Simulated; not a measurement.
Runs of the program on ZrO2. The typed cell holds 9 atoms: a = 5.421 Å, b = 5.426 Å, c = 5.743 Å, α = 107.33°, β = 107.32°, γ = 110.93°. The cell comes from a database or a generator and needn't be the stable form of this composition.

```tsv
task	level	U	cell	k mesh	cutoff (eV)	hubbard projectors	double counting	points for each segment of the path	gap on the mesh (eV)	pressure (GPa)	relaxed volume (Å³/atom)	largest force (eV/Å)
density of states	r2SCAN+U	Zr d U = 5 eV	as given	5 × 5 × 5	500	ortho-atomic (the default)	fll (the default)	-	(c)	4.6	-	0.15
relaxation of cell and atoms	RPBE+D4	-	relaxed	6 × 6 × 6	420	-	-	-	4.07	0.0	(b)	-
relaxation of cell and atoms	PBE	-	relaxed	5 × 5 × 5	420	-	-	-	4.06	0.0	15.13	-
density of states	r2SCAN+U	Zr d U = 8 eV	as given	5 × 5 × 5	500	ortho-atomic (the default)	fll (the default)	-	(a)	8.0	-	0.29
band structure	r2SCAN	-	as given	5 × 5 × 5	500	-	-	10	4.62	-0.2	-	0.02
density of states	r2SCAN+U	Zr d U = 6 eV	as given	5 × 5 × 5	500	ortho-atomic (the default)	fll (the default)	-	5.68	5.7	-	0.20
```

Alike in all rows: potentials or basis built-in PAW; no spin polarisation; smearing fermi-dirac 0.05 eV.

Problem. Fill in the values left out.

Solution. (a) 5.67; (b) 14.94; (c) 5.64.

Caveats: the PAW data sets come from PBE, with cores solved anew for the run's functional, which leaves a small shift of forces and pressure (some runs); odd divisions of the mesh miss points on the zone boundary, where band edges often lie, so the gap on the mesh can be too wide (some runs); the density of states is complete only up to the lowest level of the last band computed (some runs); the plane-wave basis is chosen anew once the cell has moved, so the energies of steps on either side of that aren't comparable (some runs).

A k mesh can miss the band edges, and the runs leave out spin-orbit coupling on Zr.

Timing: 6 timed runs behind this (inputs of 9 atoms) took 26 to 65 s of wall time each (median 56 s), on 4 threads of various Arm Neoverse processors. Among them: r2SCAN band structure, 26 s; PBE cell relaxation, 43 s; RPBE+D4 cell relaxation, 47 s. Launch command: `dft run input.yaml --threads 4 --pin off --max-ram 11264MiB --backend cpu --events-out ev --progress --plain --runs-dir out`. The times give a sense of scale, and aren't a controlled comparison. The hosts were shared, so the times are rough. The program was a development build.
